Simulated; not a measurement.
# TaMoW (Fmm2): a series of runs

Runs on TaMoW. Level: PBEsol. Tasks: single point.

Everything below comes from runs of the program. Logs are shortened: lines on timing, memory, paths and dates and some standing lists are left out, and cuts for length are marked.

## (1) Starting point

Symmetry: Fmm2, No. 42, orthorhombic system. Conventional cell: a = 3.204 Å, b = 4.572 Å, c = 13.494 Å, α = 90.00°, β = 90.00°, γ = 90.00°. Around W (site symmetry mm2) lie 2 Mo at 2.70 Å and 4 W at 2.79 Å and 2 Ta at 2.80 Å. Ta (site symmetry mm2) is surrounded by 2 Mo at 2.78 Å and 4 Ta at 2.79 Å and 2 W at 2.80 Å. Mo (site symmetry mm2) has 2 W at 2.70 Å and 2 Ta at 2.78 Å and 4 Mo at 2.79 Å as nearest neighbours.

The cell comes from a database or a generator and needn't be the stable form of this composition.

## (2) Single point, PBEsol, 15.48 Å³/atom (volume scaled by 0.94)

File input.yaml:

```yaml
crystal:
  lattice:
    - [0.0, 2.2393870263, 6.609122291]
    - [1.5692460567, 0.0, 6.609122291]
    - [1.5692460567, 2.2393870263, 0.0]
  atoms:
    - { symbol: W, position: [0.33609378, 0.33609378, 0.66390622] }
    - { symbol: Ta, position: [0.66630794, 0.66630794, 0.33369206] }
    - { symbol: Mo, position: [0.99759927, 0.99759927, 0.00240073] }
kpoints:
  mp_grid: { grid: [10, 10, 10] }
scf:
  occupations: { method: fermi_dirac, width: 0.05 }
hamiltonian:
  xc: pbesol
  pseudopotentials: { kind: all_electron, lapw: { basis_error: 0.001 } }
output:
  forces: true
  stress: true
  eigenvalues: true
```

Potentials or basis: all-electron LAPW, scalar-relativistic.

Command:

```sh
dft run input.yaml --threads 2 --pin off --max-ram 8192MiB --backend cpu --events-out ev --progress --plain --runs-dir out
```

The program printed:

```text
Warning: RAYON_NUM_THREADS=2 ignored (pool sized by the plan → 2); use --threads N
LAPW: plane waves up to 8.799 Å⁻¹, error target 1.0e-3 eV per atom; small_component_spin mean_spin; Mo in spheres of 1.282 Å, 30 of its electrons in bands, Dirac shells []; Ta in spheres of 1.367 Å, 43 of its electrons in bands, Dirac shells []; W in spheres of 1.367 Å, 44 of its electrons in bands, Dirac shells [] (how accurate: hamiltonian.pseudopotentials.lapw.basis_error, Limitations)
Engine: dft, aarch64-unknown-linux-gnu
Pseudopotentials: kind: all_electron
Pseudopotential: W, LAPW, valence charge 44, lapw/all_electron/scalar/gaussian/W, Koelling and Harmon's equation, gaussian nucleus
Pseudopotential: Ta, LAPW, valence charge 43, lapw/all_electron/scalar/gaussian/Ta, Koelling and Harmon's equation, gaussian nucleus
Pseudopotential: Mo, LAPW, valence charge 30, lapw/all_electron/scalar/gaussian/Mo, Koelling and Harmon's equation, gaussian nucleus
Functional definition: PBEsol
  exchange = pbesol_x
  correlation = pbesol_c
Crystal: 3 atoms, lattice volume = 46.451 Å³
Basis set: ecut = 294.95018649496814 eV, 537 PW (Γ), FFT grids on a1−a2, a2, a3, exchange–correlation at level 2
Bands: 71, of which v1, the nominal top of the filled ones, is band 59 counted from 1 (58 counted from 0)
Symmetry: 4 space group operations
Space group: Fmm2 (ITA 42), of the structure as read, at distance tolerance 3.6e-5 Å
k-points: 171 of 1000 (time reversal used)
Non-local potential: W, projectors of the file, none
Non-local potential: Ta, projectors of the file, none
Non-local potential: Mo, projectors of the file, none
Initial density: superposition of atomic densities (chi_scale 0.1, normalization cell, long waves kept (reshape's long-wave potential 0.32 eV rms))
Initial wavefunctions: plane waves of lowest kinetic energy (no species holds an atomic orbital)
Functional: x = pbesol(κ = 0.804, μ = 0.12345679012345678), c = pbesol(β = 0.046)
iter 1 solved again at ethr=5.60e-3 eV; its pass at ethr=1.00e-1 eV (dr2=6.55e0 eV) is discarded
SCF iter   1: F=—  HF=-973638.525832 eV  |F-HF|=—  |Δ(HF+E_count)|=         —  Δρ=6.70e-2  dr2=6.55e0  ethr=5.60e-3  ⟨swp⟩=2.0  Hψ=72187  notcnv=0
preconditioner: auto → Kerker (q_TF=auto, 3.182 Å⁻¹)  [metal: Δε(μ)=0.008 eV  Ē_g=27.036 eV  σ=0.050 eV  W_gap=0.04  n_scr=28 (ndim 8)  ℏωp=43.2 eV  f_vac=0.000  D(μ)=1.05/eV (n_scr^D=4)]
iter 2 solved again at ethr=3.08e-4 eV; its pass at ethr=5.60e-3 eV (dr2=3.60e-1 eV) is discarded
SCF iter   2: F=—  HF=-973637.027030 eV  |F-HF|=—  |Δ(HF+E_count)|=    1.50e0  Δρ=2.11e-2  dr2=3.60e-1  ethr=3.08e-4  ⟨swp⟩=2.0  Hψ=59376  notcnv=0
SCF iter   3: F=—  HF=-973636.928798 eV  |F-HF|=—  |Δ(HF+E_count)|=   9.82e-2  Δρ=1.89e-2  dr2=3.08e-1  ethr=3.08e-4  ⟨swp⟩=2.0  Hψ=37372  notcnv=0
SCF iter   4: F=—  HF=-973636.896012 eV  |F-HF|=—  |Δ(HF+E_count)|=         —  Δρ=9.13e-3  dr2=5.90e-2  ethr=2.63e-4  ⟨swp⟩=2.0  Hψ=31832  notcnv=0  defer=1
the basis was enlarged: its passes take 1018.3 KiB over the memory plan, 2 of 2 planned eigensolver slots
SCF iter   5: F=—  HF=-973636.887840 eV  |F-HF|=—  |Δ(HF+E_count)|=   8.17e-3  Δρ=4.44e-3  dr2=1.64e-2  ethr=5.04e-5  ⟨swp⟩=2.0  Hψ=35869  notcnv=0
SCF iter   6: F=—  HF=-973636.887134 eV  |F-HF|=—  |Δ(HF+E_count)|=   7.05e-4  Δρ=1.75e-3  dr2=3.19e-3  ethr=1.40e-5  ⟨swp⟩=2.0  Hψ=35854  notcnv=0
SCF iter   7: F=—  HF=-973636.886874 eV  |F-HF|=—  |Δ(HF+E_count)|=   2.60e-4  Δρ=7.62e-4  dr2=5.00e-4  ethr=2.72e-6  ⟨swp⟩=2.0  Hψ=35868  notcnv=0
SCF iter   8: F=—  HF=-973636.886828 eV  |F-HF|=—  |Δ(HF+E_count)|=   4.68e-5  Δρ=2.80e-4  dr2=2.50e-5  ethr=4.28e-7  ⟨swp⟩=2.0  Hψ=35868  notcnv=0
SCF iter   9: F=—  HF=-973636.886824 eV  |F-HF|=—  |Δ(HF+E_count)|=   3.31e-6  Δρ=1.72e-4  dr2=2.97e-5  ethr=2.14e-8  ⟨swp⟩=2.0  Hψ=35868  notcnv=0
SCF iter  10: F=—  HF=-973636.886820 eV  |F-HF|=—  |Δ(HF+E_count)|=   3.89e-6  Δρ=9.23e-5  dr2=9.57e-6  ethr=2.14e-8  ⟨swp⟩=2.0  Hψ=35868  notcnv=0
SCF iter  11: F=—  HF=-973636.886819 eV  |F-HF|=—  |Δ(HF+E_count)|=   1.03e-6  Δρ=2.60e-5  dr2=1.22e-6  ethr=8.18e-9  ⟨swp⟩=2.0  Hψ=35868  notcnv=0
SCF iter  12: F=—  HF=-973636.886819 eV  |F-HF|=—  |Δ(HF+E_count)|=   1.19e-7  Δρ=1.43e-5  dr2=3.00e-7  ethr=1.04e-9  ⟨swp⟩=2.0  Hψ=35868  notcnv=0
SCF iter  13: F=-973636.886819 eV  HF=-973636.886819 eV  |F-HF|=9.66e-9  |Δ(HF+E_count)|=   1.66e-8  Δρ=3.52e-6  dr2=7.83e-9  ethr=2.56e-10  ⟨swp⟩=2.0  Hψ=35868  notcnv=0
SCF 1 converged in 13 iterations: F = -973636.886819 eV  dr2 = 7.83e-9
SCF converged after 13 iterations
Free energy (F): -973636.886819 eV
Harris-Foulkes:  -973636.886819 eV  (|F-HF|=9.66e-9)
Internal energy: -973636.877175 eV  (E = F + TS)
E sigma→0 (E₀):  -973636.881997 eV
Entropy (-TS):   -0.009644 eV (-3.215 meV/atom)
Fermi energy:    27.288447 eV
--- Per-component energies (eV) ---
  E_band       = -12310.228058
  E_kinetic    = 1079568.295847
  E_xc         = -20515.723998
  E_electrostatic = -2032689.449025  (all electrons and nuclei)
  E_smearing   = -0.009644  (= −TS)
  E_closure    = 0.000000  (closes the sum)
  E_atoms      = -973602.174471  (free atoms, spherical and without spin; not in F)
  Σ components = -973636.886819   (vs F -973636.886819, Δ=0.00e0)
  Basis errors (estimates in eV, not in F): energy 2.3e-4 per atom: plane waves 1.9e-4 (1.0e-4 summed), levels above the bands 3.9e-107, relativity 3.9e-8, radial functions 3.3e-5, core shells 1.0e-6; eigenvalues (radial functions only) 2.3e-6; not estimated: angular momenta, meshes, grids; target (lapw.basis_error) 1.0e-3; muffin-tin radii Mo 1.282 Å, Ta 1.367 Å, W 1.367 Å
--- Forces (eV/Å), atoms counted from 1 ---
  atom   1  W      0.00000000     0.00000000    -0.13999657
  atom   2  Ta     0.00000000     0.00000000    -0.04469207
  atom   3  Mo     0.00000000     0.00000000     0.18468479
  max |Σ_I F_I| component: 3.85e-6 eV/Å
--- Stress (GPa, compression-positive) ---
       10.909124       0.000000       0.000000
        0.000000      11.080240       0.000000
        0.000000       0.000000      12.077176
  P = ⅓ Tr σ = 11.3555 GPa (113.555 kbar)
--- Band table (eV; the first three rows and the last of 171) ---
  k-point 0: bands = ["-389.7852", "-389.7845", "-389.7776", "-366.5496", "-366.5420", "-366.5393", "-347.7914", "-347.7811", "-347.7665", "-205.0934", "-205.0871", "-205.0595", "-205.0534", "-205.0513", "-189.9630", "-189.9586", "-189.9416", "-189.9269", "-189.9189", "-188.3338", "-188.3308", "-188.3122", "-188.3079", "-188.3050", "-46.2450", "-39.6891", "-33.3415", "-10.6659", "-10.1561", "-9.9217", "-7.6102", "-7.0192", "-6.8022", "-6.1994", "-5.7278", "-5.4731", "-0.4605", "-0.4482", "-0.4410", "-0.4393", "-0.4322", "-0.4296", "-0.3833", "8.5649", "8.5762", "8.5819", "8.6036", "8.6076", "8.6192", "8.6766", "18.7965", "21.6162", "22.3253", "24.4956", "25.2426", "26.4760", "26.6314", "26.6726", "27.1162", "27.1675", "29.2499", "29.3972", "29.8728", "30.2382", "30.9916", "31.2156", "31.9913", "32.2948", "41.0039", "41.2007", "42.1155"]
  k-point 1: bands = ["-389.7852", "-389.7845", "-389.7776", "-366.5496", "-366.5420", "-366.5393", "-347.7914", "-347.7811", "-347.7665", "-205.0934", "-205.0871", "-205.0595", "-205.0534", "-205.0513", "-189.9630", "-189.9586", "-189.9416", "-189.9269", "-189.9189", "-188.3338", "-188.3308", "-188.3122", "-188.3079", "-188.3050", "-46.2382", "-39.6791", "-33.3289", "-10.6525", "-10.2186", "-9.9678", "-7.5837", "-7.0809", "-6.8489", "-6.1976", "-5.8065", "-5.5324", "-0.4584", "-0.4480", "-0.4423", "-0.4382", "-0.4314", "-0.4308", "-0.3859", "8.5699", "8.5777", "8.5848", "8.6038", "8.6056", "8.6162", "8.6702", "19.1790", "21.9656", "22.6434", "24.5270", "25.2660", "26.0408", "26.3925", "26.6444", "26.7852", "27.3048", "29.0449", "29.3054", "29.7738", "30.2589", "31.1731", "31.6481", "32.0093", "32.9110", "41.0266", "41.6667", "42.4440"]
  k-point 2: bands = ["-389.7852", "-389.7845", "-389.7776", "-366.5496", "-366.5420", "-366.5393", "-347.7914", "-347.7811", "-347.7665", "-205.0934", "-205.0871", "-205.0595", "-205.0534", "-205.0513", "-189.9630", "-189.9586", "-189.9416", "-189.9269", "-189.9189", "-188.3338", "-188.3308", "-188.3122", "-188.3079", "-188.3050", "-46.2203", "-39.6529", "-33.2958", "-10.6173", "-10.4364", "-10.0258", "-7.5278", "-7.2994", "-6.9038", "-6.1955", "-6.0841", "-5.5966", "-0.4549", "-0.4482", "-0.4445", "-0.4353", "-0.4340", "-0.4284", "-0.3914", "8.5779", "8.5812", "8.5955", "8.6007", "8.6048", "8.6080", "8.6573", "20.1993", "22.6628", "23.2716", "24.5127", "25.1328", "25.5160", "25.8074", "26.2927", "26.4730", "28.1877", "28.8255", "29.1749", "29.7257", "30.3342", "31.4130", "31.9932", "32.6116", "34.4772", "40.4584", "41.7428", "42.9038"]
  k-point 170: bands = ["-389.7852", "-389.7845", "-389.7776", "-366.5496", "-366.5420", "-366.5393", "-347.7914", "-347.7811", "-347.7665", "-205.0934", "-205.0871", "-205.0595", "-205.0534", "-205.0513", "-189.9630", "-189.9586", "-189.9416", "-189.9269", "-189.9189", "-188.3338", "-188.3308", "-188.3122", "-188.3079", "-188.3050", "-46.2450", "-39.6891", "-33.3414", "-10.6792", "-10.1565", "-9.9217", "-7.5387", "-7.0166", "-6.8022", "-6.2627", "-5.7303", "-5.4731", "-0.4605", "-0.4483", "-0.4410", "-0.4393", "-0.4323", "-0.4296", "-0.3834", "8.5649", "8.5763", "8.5819", "8.6036", "8.6075", "8.6192", "8.6765", "19.6066", "20.6478", "21.9649", "24.2695", "25.8354", "26.2844", "26.6969", "26.8250", "27.2416", "28.6419", "28.7076", "29.2423", "29.3689", "29.3848", "30.2342", "30.9918", "32.1003", "34.5740", "39.2534", "40.2332", "42.9190"]
```

Run time: 3.4 min. Hardware: 2 threads of Arm Neoverse V2, shared host; peak memory 1.4 GiB.

Results:

- Free energy: -973636.8868 eV
- Pressure: 11.4 GPa
- Largest force: 0.185 eV/Å
- Band gap on the k mesh: none (metal or under the smearing width)

## (3) Single point, PBEsol, 15.81 Å³/atom (volume scaled by 0.96)

Changes to input.yaml since step 2:

```diff
@@ -2,5 +2,5 @@
   lattice:
-    - [0.0, 2.2393870263, 6.609122291]
-    - [1.5692460567, 0.0, 6.609122291]
-    - [1.5692460567, 2.2393870263, 0.0]
+    - [0.0, 2.255157877, 6.6556669393]
+    - [1.5802974493, 0.0, 6.6556669393]
+    - [1.5802974493, 2.255157877, 0.0]
   atoms:
```

Potentials or basis: all-electron LAPW, scalar-relativistic.

Command:

```sh
dft run input.yaml --threads 2 --pin off --max-ram 8192MiB --backend cpu --events-out ev --progress --plain --runs-dir out
```

Run time: 3.3 min. Hardware: 2 threads of Arm Neoverse V2, shared host; peak memory 1.4 GiB.

The run converged. Its results:

```yaml
Free_energy: -973636.9368 eV
Pressure: 5.0 GPa
Largest_force: 0.125 eV/Å
Band_gap_on_the_k_mesh: none (metal or under the smearing width)
```

## (4) Single point, PBEsol, 16.14 Å³/atom (volume scaled by 0.98)

Changes to input.yaml since step 3:

```diff
@@ -2,5 +2,5 @@
   lattice:
-    - [0.0, 2.255157877, 6.6556669393]
-    - [1.5802974493, 0.0, 6.6556669393]
-    - [1.5802974493, 2.255157877, 0.0]
+    - [0.0, 2.2707111815, 6.7015695411]
+    - [1.5911963969, 0.0, 6.7015695411]
+    - [1.5911963969, 2.2707111815, 0.0]
   atoms:
```

Command:

```sh
dft run input.yaml --threads 2 --pin off --max-ram 8192MiB --backend cpu --events-out ev --progress --plain --runs-dir out
```

It took 3.5 min on 2 threads of Arm Neoverse V2, shared host; peak memory 1.4 GiB.

Results (log left out):

```
Free energy            : -973636.9495 eV
Pressure               : -0.8 GPa
Largest force          : 0.070 eV/Å
Band gap on the k mesh : none (metal or under the smearing width)
```

## (5) Single point, PBEsol, 16.47 Å³/atom

Changes to input.yaml since step 4:

```diff
@@ -2,5 +2,5 @@
   lattice:
-    - [0.0, 2.2707111815, 6.7015695411]
-    - [1.5911963969, 0.0, 6.7015695411]
-    - [1.5911963969, 2.2707111815, 0.0]
+    - [0.0, 2.28605429, 6.74685179]
+    - [1.60194805, 0.0, 6.74685179]
+    - [1.60194805, 2.28605429, 0.0]
   atoms:
```

Command:

```sh
dft run input.yaml --threads 2 --pin off --max-ram 8192MiB --backend cpu --events-out ev --progress --plain --runs-dir out
```

Wall time 3.1 min (2 threads of Arm Neoverse V2, shared host); peak memory 1.3 GiB.

The run converged. Its results:

```yaml
Free_energy: -973636.9284 eV
Pressure: -6.0 GPa
Largest_force: 0.030 eV/Å
Band_gap_on_the_k_mesh: none (metal or under the smearing width)
```

## (6) Single point, PBEsol, 16.80 Å³/atom (volume scaled by 1.02)

Changes to input.yaml since step 5:

```diff
@@ -2,5 +2,5 @@
   lattice:
-    - [0.0, 2.28605429, 6.74685179]
-    - [1.60194805, 0.0, 6.74685179]
-    - [1.60194805, 2.28605429, 0.0]
+    - [0.0, 2.3011941636, 6.7915342299]
+    - [1.6125572867, 0.0, 6.7915342299]
+    - [1.6125572867, 2.3011941636, 0.0]
   atoms:
```

Potentials or basis: all-electron LAPW, scalar-relativistic.

Command:

```sh
dft run input.yaml --threads 2 --pin off --max-ram 8192MiB --backend cpu --events-out ev --progress --plain --runs-dir out
```

Run time: 2.9 min. Hardware: 2 threads of Arm Neoverse V2, shared host; peak memory 1.3 GiB.

It converged, with:

* Free energy: -973636.8770 eV
* Pressure: -10.6 GPa
* Largest force: 0.026 eV/Å
* Band gap on the k mesh: none (metal or under the smearing width)

## (7) Single point, PBEsol, 17.13 Å³/atom (volume scaled by 1.04)

Changes to input.yaml since step 6:

```diff
@@ -2,5 +2,5 @@
   lattice:
-    - [0.0, 2.3011941636, 6.7915342299]
-    - [1.6125572867, 0.0, 6.7915342299]
-    - [1.6125572867, 2.3011941636, 0.0]
+    - [0.0, 2.3161374016, 6.8356363372]
+    - [1.6230287313, 0.0, 6.8356363372]
+    - [1.6230287313, 2.3161374016, 0.0]
   atoms:
```

Command:

```sh
dft run input.yaml --threads 2 --pin off --max-ram 8192MiB --backend cpu --events-out ev --progress --plain --runs-dir out
```

Run time: 2.9 min. Hardware: 2 threads of Arm Neoverse V2, shared host; peak memory 1.3 GiB.

The run converged. Its results:

```
Free energy            : -973636.7983 eV
Pressure               : -14.8 GPa
Largest force          : 0.069 eV/Å
Band gap on the k mesh : none (metal or under the smearing width)
```

## (8) Single point, PBEsol, 17.46 Å³/atom (volume scaled by 1.06)

Changes to input.yaml since step 7:

```diff
@@ -2,5 +2,5 @@
   lattice:
-    - [0.0, 2.3161374016, 6.8356363372]
-    - [1.6230287313, 0.0, 6.8356363372]
-    - [1.6230287313, 2.3161374016, 0.0]
+    - [0.0, 2.3308902668, 6.8791765961]
+    - [1.6333667726, 0.0, 6.8791765961]
+    - [1.6333667726, 2.3308902668, 0.0]
   atoms:
```

Command:

```sh
dft run input.yaml --threads 2 --pin off --max-ram 8192MiB --backend cpu --events-out ev --progress --plain --runs-dir out
```

Run time: 2.8 min. Hardware: 2 threads of Arm Neoverse V2, shared host; peak memory 1.2 GiB.

The run converged. Its results:

```yaml
Free_energy: -973636.6950 eV
Pressure: -18.6 GPa
Largest_force: 0.108 eV/Å
Band_gap_on_the_k_mesh: none (metal or under the smearing width)
```
